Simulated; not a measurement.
The system is Fe4N.

```xyz
5
Lattice="3.6737 0.0000 0.0000 0.0000 3.6737 0.0000 0.0000 0.0000 3.6737" Properties=species:S:1:pos:R:3 pbc="T T T"
Fe    0.0000    0.0000    0.0000
Fe    1.8368    0.0000    1.8368
Fe    1.8368    1.8368    0.0000
Fe    0.0000    1.8368    1.8368
N     1.8368    1.8368    1.8368
```

The cell comes from a database or a generator and needn't be the stable form of this composition.

```yaml
Program: an electronic-structure code
Task: single point
Functional: PBE
Potentials_or_basis: built-in PAW
Cutoff: "420 eV (not typed: the program's choice for these potentials)"
k_mesh: 7 × 7 × 7
Occupations: fermi-dirac, width 0.05 eV
Spin: collinear spin, ferromagnetic start
Starting_moments: "[3.0, 3.0, 3.0, 3.0, 0.0] μB"
```

On this cell: pressure 13.6 GPa; largest force zero by symmetry; net moment 7.61 μB per cell; site moments Fe +2.96, +1.47; N -0.01 μB; band gap on the k mesh none (metal or under the smearing width).

The same run follows on a disturbed copy (atoms moved at random, drawn with an rms of 0.05 Å):

```
Fe N
1.0
     3.67367    0.00000    0.00000
     0.00000    3.67367    0.00000
     0.00000    0.00000    3.67367
Fe N
4 1
Direct
  0.00069 0.00553 0.00369
  0.49685 0.00607 0.50554
  0.51534 0.50299 0.99550
  0.99642 0.50918 0.49399
  0.50069 0.50826 0.50093
```

Task: What changes?

Result: The energy (extrapolated to zero smearing) moves by +4.4 meV/atom; pressure 13.5 GPa; largest force 0.635 eV/Å; net moment 7.54 μB per cell; site moments Fe +2.95, +1.45, +1.44; N -0.01 μB; band gap on the k mesh none (metal or under the smearing width).

Forces on the atoms (eV/Å):
```
Fe   0.076  0.024 -0.100
Fe  -0.052  0.127 -0.152
Fe  -0.342  0.033  0.500
Fe   0.631 -0.067  0.037
N   -0.311 -0.116 -0.286
```

Stress tensor (GPa, compression positive):
```
13.48  0.03  0.11
 0.03 13.58 -0.03
 0.11 -0.03 13.52
```

Caveats: only a ferromagnetic start was run, and an antiferromagnetic order may lie lower in energy.

Cost: of two timed runs behind this (PBE single point; inputs of 5 atoms), the shorter needed 10 s of wall time and the longer 2 min, on 2 threads of Arm Neoverse V1. Launch command: `dft run input.yaml --threads 2 --pin off --max-ram 5120MiB --backend cpu --events-out ev --progress --plain --runs-dir out`. The hosts were shared, so the times are rough. The program was a development build.
